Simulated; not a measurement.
CaC2:

```
Ca C
1.0
    -1.93430    1.93430    3.20211
     1.93430   -1.93430    3.20211
     1.93430    1.93430   -3.20211
Ca C
1 2
Direct
  0.00000 0.00000 0.00000
  0.40211 0.40211 0.00000
  0.59789 0.59789 0.00000
```

The cell comes from a database or a generator and needn't be the stable form of this composition.

- Program: an electronic-structure code
- Task: relaxation of cell and atoms
- Functional: LDA
- Potentials or basis: built-in PAW
- Cutoff: 420 eV (not typed: the program's choice for these potentials)
- k mesh: 10 × 10 × 10
- Occupations: fermi-dirac, width 0.05 eV
- Spin: no spin polarisation

At the start: volume 15.97 Å³/atom.

Q: How do energy, volume and symmetry change on relaxing?

A: It ends after 8 steps and the volume is 14.77 Å³/atom (-7.5 %); space group I4/mmm (No. 139, to 0.05 Å).

Step by step:
```csv
step,energy change (eV),largest force (eV/Å),volume (Å³)
1,0.0000,0.0919,47.92
2,-0.0208,0.2932,41.70
3,-0.0567,0.0287,44.75
4,-0.0577,0.0124,44.46
5,-0.0578,0.0057,44.43
6,-0.0534,0.0101,44.43
7,-0.0537,0.0030,44.32
8,-0.0535,0.0028,44.32
```

Final structure:
```cif
data_structure
_symmetry_space_group_name_H-M 'P 1'
_symmetry_Int_Tables_number 1
_cell_length_a 4.1124
_cell_length_b 4.1124
_cell_length_c 4.1124
_cell_angle_alpha 125.627
_cell_angle_beta 125.627
_cell_angle_gamma 80.502
_cell_volume 44.32
loop_
_atom_site_label
_atom_site_type_symbol
_atom_site_fract_x
_atom_site_fract_y
_atom_site_fract_z
_atom_site_occupancy
Ca1 Ca 0.00000 0.00000 0.00000 1
C1 C 0.40032 0.40032 0.00000 1
C2 C 0.59968 0.59968 0.00000 1
```

Caveat: the plane-wave basis is chosen anew once the cell has moved, so the energies of steps on either side of that aren't comparable; the PAW data sets come from PBE, with cores solved anew for the run's functional, which leaves a small shift of forces and pressure.

Cost: the LDA cell relaxation behind this (3 atoms in its input) took 16 s on 2 threads of Intel Xeon Platinum 8259CL (Skylake/Cascade Lake), with a peak memory of 0.44 GiB. Launch command: `dft run input.yaml --threads 2 --pin off --max-ram 5632MiB --backend cpu --events-out ev --progress --plain --runs-dir out`. The host was shared with other jobs. The program was a development build.
